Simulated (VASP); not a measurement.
# GaAs (P6_3mc) in VASP: notebook, part 2 of 2

VASP 6.6.1. Earlier steps stand in the parts before.

### 3 Relaxation of cell and atoms, PBEsol

Contents of INCAR:

```
SYSTEM = GaAs
PREC = Accurate
ENCUT = 600
EDIFF = 1E-7
ISMEAR = 0
SIGMA = 0.1
LREAL = .FALSE.
LASPH = .TRUE.
NELM = 100
ALGO = Normal
ISIF = 3
LWAVE = .FALSE.
LCHARG = .FALSE.
GGA = PS
IBRION = 2
NSW = 90
EDIFFG = -0.005
```

Contents of KPOINTS:

```
regular mesh
0
G
  6 6 2
  0 0 0
```

Contents of POSCAR:

```
GaAs
1.0
    3.9935904400      0.0000000000      0.0000000000
   -1.9967952200      3.4585507800      0.0000000000
    0.0000000000      0.0000000000      6.5861091900
Ga As
2 2
Direct
    0.3333333300      0.6666666700      0.9999841000
    0.6666666700      0.3333333300      0.4999841000
    0.3333333300      0.6666666700      0.3740159000
    0.6666666700      0.3333333300      0.8740159000
```

Potentials or basis: VASP PAW PBE potentials, release 64 (Ga_d, As).

On the command line:

```bash
$ cat potpaw_PBE.64/Ga_d/POTCAR potpaw_PBE.64/As/POTCAR > POTCAR
$ mpirun -np 1 vasp_std > vasp.out
```

OUTCAR:

```text
SYSTEM = GaAs
   PREC = Accurate
   ENCUT = 600
   EDIFF = 1E-7
   ISMEAR = 0
   LREAL = .FALSE.
   LASPH = .TRUE.
   NELM = 100
   ISIF = 3
   GGA = PS
   IBRION = 2
   NSW = 90
   EDIFFG = -0.005

 ion  position               nearest neighbor table
   1  0.333  0.667  1.000-   4 2.45   4 2.45   4 2.45   3 2.46
   2  0.667  0.333  0.500-   3 2.45   3 2.45   3 2.45   4 2.46
   3  0.333  0.667  0.374-   2 2.45   2 2.45   2 2.45   1 2.46
   4  0.667  0.333  0.874-   1 2.45   1 2.45   1 2.45   2 2.46

  LATTYP: Found a hexagonal cell.
 ALAT       =     3.9935904400
 C/A-ratio  =     1.6491699109

  Lattice vectors:

 A1 = (   3.9935904400,   0.0000000000,   0.0000000000)
 A2 = (  -1.9967952200,   3.4585507800,   0.0000000000)
 A3 = (   0.0000000000,   0.0000000000,   6.5861091900)

Analysis of symmetry for initial positions (statically):
=====================================================================
 Subroutine PRICEL returns:
 Original cell was already a primitive cell.

 Routine SETGRP: Setting up the symmetry group for a
 hexagonal supercell.

 Subroutine GETGRP returns: Found 12 space group operations
 (whereof  6 operations were pure point group operations)
 out of a pool of 24 trial point group operations.

The static configuration has the point symmetry C_3v.
 The point group associated with its full space group is C_6v.

Analysis of symmetry for dynamics (positions and initial velocities):
=====================================================================
 Subroutine PRICEL returns:
 Original cell was already a primitive cell.

 Routine SETGRP: Setting up the symmetry group for a
 hexagonal supercell.

 Subroutine GETGRP returns: Found 12 space group operations
 (whereof  6 operations were pure point group operations)
 out of a pool of 24 trial point group operations.

The dynamic configuration has the point symmetry C_3v.
 The point group associated with its full space group is C_6v.

 Subroutine INISYM returns: Found 12 space group operations
 (whereof  6 operations are pure point group operations),
 and found     1 'primitive' translations

----------------------------------------------------------------------------------------

                                     Primitive cell

  volume of cell :      90.9676

  direct lattice vectors                    reciprocal lattice vectors
     3.993590440  0.000000000  0.000000000     0.250401240  0.144569223  0.000000000
    -1.996795220  3.458550780  0.000000000     0.000000000  0.289138447  0.000000000
     0.000000000  0.000000000  6.586109190     0.000000000  0.000000000  0.151834713

  length of vectors
     3.993590440  3.993590446  6.586109190     0.289138447  0.289138447  0.151834713

  position of ions in fractional coordinates (direct lattice)
     0.333333330  0.666666670  0.999984100
     0.666666670  0.333333330  0.499984100
     0.333333330  0.666666670  0.374015900
     0.666666670  0.333333330  0.874015900

  ion indices of the primitive-cell ions
   primitive index   ion index
                 1           1
                 2           2
                 3           3
                 4           4

----------------------------------------------------------------------------------------

 KPOINTS: regular mesh

Automatic generation of k-mesh.
 Grid dimensions read from file:
 generate k-points for:    6    6    2

 Generating k-lattice:

  Cartesian coordinates                     Fractional coordinates (reciprocal lattice)
     0.041733540  0.024094871  0.000000000     0.166666667  0.000000000  0.000000000
     0.000000000  0.048189741  0.000000000     0.000000000  0.166666667  0.000000000
     0.000000000  0.000000000  0.075917357     0.000000000  0.000000000  0.500000000

  Length of vectors
     0.048189741  0.048189741  0.075917357

  Shift w.r.t. Gamma in fractional coordinates (k-lattice)
     0.000000000  0.000000000  0.000000000

 Subroutine IBZKPT returns following result:
 ===========================================

 Found     14 irreducible k-points:

 Following reciprocal coordinates:
            Coordinates               Weight
  0.000000  0.000000  0.000000      1.000000
  0.166667  0.000000  0.000000      6.000000
  0.333333 -0.000000  0.000000      6.000000
  0.500000 -0.000000  0.000000      3.000000
  0.166667  0.166667  0.000000      6.000000
  0.333333  0.166667  0.000000     12.000000
  0.333333  0.333333  0.000000      2.000000
  0.000000  0.000000  0.500000      1.000000
  0.166667  0.000000  0.500000      6.000000
  0.333333 -0.000000  0.500000      6.000000
  0.500000 -0.000000  0.500000      3.000000
  0.166667  0.166667  0.500000      6.000000
  0.333333  0.166667  0.500000     12.000000
  0.333333  0.333333  0.500000      2.000000
   k-points           NKPTS =     14   k-points in BZ     NKDIM =     14   number of bands    NBANDS=     22
   number of dos      NEDOS =    301   number of ions     NIONS =      4
   total plane-waves  NPLWV =  55296
   dimension x,y,z NGX =    32 NGY =   32 NGZ =   54
   dimension x,y,z NGXF=    64 NGYF=   64 NGZF=  108
   ions per type =               2   2
   NGX,Y,Z   is equivalent  to a cutoff of  13.32, 13.32, 13.63 a.u.
   NGXF,Y,Z  is equivalent  to a cutoff of  26.64, 26.64, 27.26 a.u.
 SYSTEM =  GaAs
   PREC   = accura    normal or accurate (medium, high low for compatibility)
   ISTART =      0    job   : 0-new  1-cont  2-samecut
   ICHARG =      2    charge: 1-file 2-atom 10-const
   ISPIN  =      1    spin polarized calculation?
   LNONCOLLINEAR =      F non collinear calculations
   LSORBIT =      F    spin-orbit coupling
   LASPH  =      T    aspherical Exc in radial PAW
   ENCUT  =  600.0 eV  44.10 Ry    6.64 a.u.   7.98  7.98 13.15*2*pi/ulx,y,z
   NELM   =    100;   NELMIN=  2; NELMDL= -5     # of ELM steps
   EDIFF  = 0.1E-06   stopping-criterion for ELM
   LREAL  =      F    real-space projection
   EDIFFG = -.5E-02   stopping-criterion for IOM
   NSW    =     90    number of steps for IOM
   IBRION =      2    ionic relax: 0-MD 1-quasi-New 2-CG
   NFREE  =      1    steps in history (QN), initial steepest desc. (CG)
   ISIF   =      3    stress and relaxation
   ISYM   =      2    0-nonsym 1-usesym 2-fastsym
   POTIM  = 0.5000    time-step for ionic-motion
   TEBEG  =    0.0;   TEEND  =   0.0 temperature during run
   PSTRESS=    0.0 pullay stress
   NELECT =      36.0000    total number of electrons
   NUPDOWN=      -1.0000    fix difference up-down
   EMIN   =  10.00;   EMAX   =-10.00  energy-range for DOS
   EFERMI =   0.00;   METHOD = LEGACY
   ISMEAR =     0;   SIGMA  =   0.10  broadening in eV -4-tet -1-fermi 0-gaus
   EFERMI_NEDOS =   21; number of points for ismear=-14 and -15
   IALGO  =     38    algorithm
   IMIX   =      4    mixing-type and parameters
     AMIX     =   0.40;   BMIX     =  1.00
     AMIX_MAG =   1.60;   BMIX_MAG =  1.00
  volume/ion in A,a.u.               =      22.74       153.47
  Fermi-wavevector in a.u.,A,eV,Ry     =   1.201933  2.271323 19.655549  1.444642
  Thomas-Fermi vector in A             =   2.337728
   LORBIT       =      0    0 simple, 1 ext, 2 COOP (PROOUT), +10 PAW based schemes
   GGA     = PS    functional components
   LHFCALC =     F    Hartree Fock is set to
   AEXX    =    0.0000 exact exchange contribution
   IVDW    =     0    specifies the selected vdW correction
   LEPSILON=     F    determine dielectric tensor
   LRPA    =     F    only Hartree local field effects (RPA)
 conjugate gradient relaxation of ions
 non-spin polarized calculation
 Gauss-broadening in eV      SIGMA  =   0.10
  energy-cutoff  :      600.00
  volume of cell :       90.97
 maximum number of plane-waves:      3054
 NGX is ok and might be reduce to    32
   NGX = 15   NGY = 15   NGZ = 27

--------------------------------------- Ionic step        1  -------------------------------------------

 number of electron      35.9999993 magnetization

 Free energy of the ion-electron system (eV)
  ---------------------------------------------------
  ext. energy  EPLUGINS =         0.00000000
  ---------------------------------------------------
  free energy    TOTEN  =       -18.13109350 eV

  energy without entropy =      -18.13106075  energy(sigma->0) =      -18.13107713

------------------------ aborting loop because EDIFF is reached ----------------------------------------

  FORCE on cell =-STRESS in cart. coord.  units (eV):
  Direction    XX          YY          ZZ          XY          YZ          ZX
  --------------------------------------------------------------------------------------
  -------------------------------------------------------------------------------------
  Total       -0.0549377     -0.0549377     -0.3102289      0.0000000      0.0000000      0.0000000
  in kB       -0.9675974     -0.9675974     -5.4639439      0.0000000      0.0000000      0.0000000
  external PRESSURE =      -2.4663796 kB  Pullay stress =       0.0000000 kB
[... 213 lines left out ...]
  energy  without entropy=      -18.1315373117  energy(sigma->0) =      -18.13154546

--------------------------------------- Ionic step        7  -------------------------------------------

 number of electron      35.9999997 magnetization

 Free energy of the ion-electron system (eV)
  ---------------------------------------------------
  ext. energy  EPLUGINS =         0.00000000
  ---------------------------------------------------
  free energy    TOTEN  =       -18.13156134 eV

  energy without entropy =      -18.13154599  energy(sigma->0) =      -18.13155367

 E-fermi :   4.1007     XC(G=0):  -9.7516

 val. band max:        3.8706456196   @ k =   0.0000   0.0000   0.0000
 cond. band min:       4.3164096272   @ k =   0.0000   0.0000   0.0000
 fundamental gap:      0.4457640076
 Fermi energy:         4.1006829205

 k-point     1 :       0.0000    0.0000    0.0000
  band No.  band energies     occupation
      1     -11.0830      2.00000
      2     -11.0023      2.00000
      3     -10.9974      2.00000
      4     -10.9974      2.00000
      5     -10.9846      2.00000
      6     -10.9846      2.00000
[... 370 lines left out ...]
  FREE ENERGIE OF THE ION-ELECTRON SYSTEM (eV)
  ---------------------------------------------------
  free  energy   TOTEN  =       -18.1315613440 eV

  energy  without entropy=      -18.1315459917  energy(sigma->0) =      -18.13155367

 reached required accuracy - stopping structural energy minimisation
```

CONTCAR:

```text
GaAs
   1.00000000000000
     3.9926728862827718    0.0000000000000000    0.0000000000000000
    -1.9963364431413859    3.4577561551669551    0.0000000000000000
     0.0000000000000000    0.0000000000000000    6.5654952228160424
  Ga              As
     2     2
Direct
     0.3333333300000021    0.6666666699999979    0.9998820749773298
     0.6666666699999979    0.3333333300000021    0.4998820749773297
     0.3333333300000021    0.6666666699999979    0.3741179250226725
     0.6666666699999979    0.3333333300000021    0.8741179250226726

  0.00000000E+00  0.00000000E+00  0.00000000E+00
  0.00000000E+00  0.00000000E+00  0.00000000E+00
  0.00000000E+00  0.00000000E+00  0.00000000E+00
  0.00000000E+00  0.00000000E+00  0.00000000E+00
```

Run time: 58 s. Hardware: 1 thread of Intel Xeon 6975P-C (Granite Rapids), shared host; peak memory 0.24 GiB.

What came out:

```
Free energy                            : -18.1316 eV
Relaxed volume                         : 22.66 Å³/atom
Relaxed cell                           : a = 3.993 Å, b = 3.993 Å, c = 6.565 Å, α = 90.00°, β = 90.00°, γ = 120.00°
Space group after relaxing (to 0.05 Å) : P6_3mc (No. 186)
Energy gained by relaxing              : 0.1 meV/atom
Ionic steps                            : 7
Pressure after relaxing                : 0.0 GPa
Band gap on the k mesh                 : 0.45 eV, direct
```

Step by step:
| step | energy change (eV) | largest force (eV/Å) | pressure (GPa) | volume (Å³) |
| --- | --- | --- | --- | --- |
| 1 | 0.0000 | 0.0121 | -0.25 | 90.97 |
| 2 | -0.0004 | 0.0238 | 0.18 | 90.51 |
| 3 | -0.0004 | 0.0121 | -0.02 | 90.65 |
| 4 | -0.0004 | 0.0139 | 0.03 | 90.63 |
| 5 | -0.0004 | 0.0129 | 0.01 | 90.64 |
| 6 | -0.0005 | 0.0058 | 0.01 | 90.64 |
| 7 | -0.0005 | 0.0009 | 0.01 | 90.64 |

Final structure:
```
Ga As
1.0
     3.99267    0.00000    0.00000
    -1.99634    3.45776    0.00000
     0.00000    0.00000    6.56550
Ga As
2 2
Direct
  0.33333 0.66667 0.99988
  0.66667 0.33333 0.49988
  0.33333 0.66667 0.37412
  0.66667 0.33333 0.87412
```

Caveat: the k mesh is coarse (spacing up to 0.48 Å⁻¹), so the values aren't converged; the PAW data sets were made with another functional, which shifts forces and pressure a little.

### 4 Single point, PBEsol

Contents of INCAR:

```
SYSTEM = GaAs
PREC     = Accurate       ! precision mode
ENCUT    = 520            ! plane-wave cutoff, eV
EDIFF    = 1E-6           ! SCF threshold, eV
ISMEAR   = 0              ! smearing method
SIGMA    = 0.1            ! smearing width, eV
LREAL    = .False.        ! projectors in reciprocal space
LASPH    = .True.         ! aspherical terms in the spheres
NELM     = 100            ! most SCF steps
ALGO     = Normal         ! electronic algorithm
ISIF     = 2              ! what is computed and relaxed
LWAVE    = .False.        ! write WAVECAR
LCHARG   = .False.        ! write CHGCAR
GGA      = PS             ! functional
NBANDS   = 26             ! bands
```

Contents of KPOINTS:

```
Automatic mesh
0
Gamma
  12 12 6
  0 0 0
```

POSCAR is that of step 3.

On the command line:

```bash
$ cat potpaw_PBE.64/Ga_d/POTCAR potpaw_PBE.64/As/POTCAR > POTCAR
$ mpirun -np 1 vasp_std > vasp.out
```

Run time: 69 s. Hardware: 1 thread of Intel Xeon 6975P-C (Granite Rapids), shared host; peak memory 0.29 GiB.

The run converged. Its results:

```yaml
Free_energy: -18.1416 eV
Pressure: -0.2 GPa
Largest_force: 0.005 eV/Å
Band_gap_on_the_k_mesh: 0.41 eV, direct
```

Forces on the atoms (eV/Å):
```
Ga   0.000  0.000  0.005
Ga   0.000  0.000  0.005
As   0.000  0.000 -0.005
As   0.000  0.000 -0.005
```

Levels at points of the mesh, in eV from the valence-band top:
| k point | band 15 | band 16 | band 17 | band 18 | band 19 | band 20 | band 21 | band 22 |
| --- | --- | --- | --- | --- | --- | --- | --- | --- |
| (0.00, 0.00, 0.00) | -1.26 | -0.19 | 0.00 | 0.00 | 0.41 | 0.63 | 3.44 | 3.44 |
| (0.50, 0.00, 0.00) | -4.15 | -2.74 | -2.46 | -1.23 | 1.23 | 2.23 | 3.70 | 4.50 |
| (0.00, 0.00, 0.50) | -0.72 | -0.72 | -0.72 | -0.72 | 1.37 | 1.37 | 4.25 | 4.25 |
| (0.50, 0.00, 0.50) | -2.23 | -2.23 | -2.11 | -2.11 | 1.20 | 1.20 | 2.83 | 2.83 |

Caveat: the PAW data sets were made with another functional, which shifts forces and pressure a little.
